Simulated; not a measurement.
This SiO2 structure is the end of a relaxation. It was relaxed at this level from a cell as deposited in COD.

The calculation used DFT PBE, scalar-relativistic, plane waves, PAW. Cutoff 420 eV, Γ-centred mesh, Gaussian smearing, no spin polarisation.

```cif
data_structure
_symmetry_space_group_name_H-M 'P 1'
_symmetry_Int_Tables_number 1
_cell_length_a 5.0208
_cell_length_b 5.0208
_cell_length_c 5.5097
_cell_angle_alpha 90.000
_cell_angle_beta 90.000
_cell_angle_gamma 120.000
_cell_volume 120.28
loop_
_atom_site_label
_atom_site_type_symbol
_atom_site_fract_x
_atom_site_fract_y
_atom_site_fract_z
_atom_site_occupancy
Si1 Si 0.47657 0.00000 0.33333 1
Si2 Si 0.00000 0.47657 0.66667 1
Si3 Si 0.52343 0.52343 0.00000 1
O1 O 0.41449 0.25566 0.20534 1
O2 O 0.74434 0.15883 0.53867 1
O3 O 0.84117 0.58551 0.87201 1
O4 O 0.25566 0.41449 0.79466 1
O5 O 0.15883 0.74434 0.46133 1
O6 O 0.58551 0.84117 0.12799 1
```

The zero of energy is the elements' standard structures at the same level (O₂ as a molecule); no fitted shifts are applied.

**Question.** Find its symmetry and describe it.

**Answer.** P3_121 (No. 152), the quartz type. Conventional cell: a = 5.021 Å, c = 5.510 Å. Si is surrounded by 4 O at 1.63 Å; O has 2 Si at 1.63 Å.

**Question.** What is its formation energy per atom?

**Answer.** −2.776 eV/atom. Whether it is stable depends on the other phases of the system, which aren't compared here.

**Question.** Is it a metal?

**Answer.** No, the gap on the 6×6×4 mesh is 5.68 eV.

The last run used a 6×6×4 mesh (in the run's order of axes) for its 9-atom cell and Gaussian smearing of 0.02 eV. Kohn–Sham gaps at this level usually fall short of measured ones. Symmetry constrained the relaxation, so the result can be a saddle point.

Wall-clock times with 9 atoms in the input, where recorded: PBE single point, 17 s; PBE cell relaxation (2 runs), 2 to 2.5 min each. They ran on one thread of AMD EPYC (Zen 3). Launch command: `dft run input.yaml --threads 1 --pin off --max-ram 2560MiB --backend cpu --events-out ev --progress --plain --runs-dir out`. The times give a sense of scale, and aren't a controlled comparison. The hosts were shared, and the program was a development build.
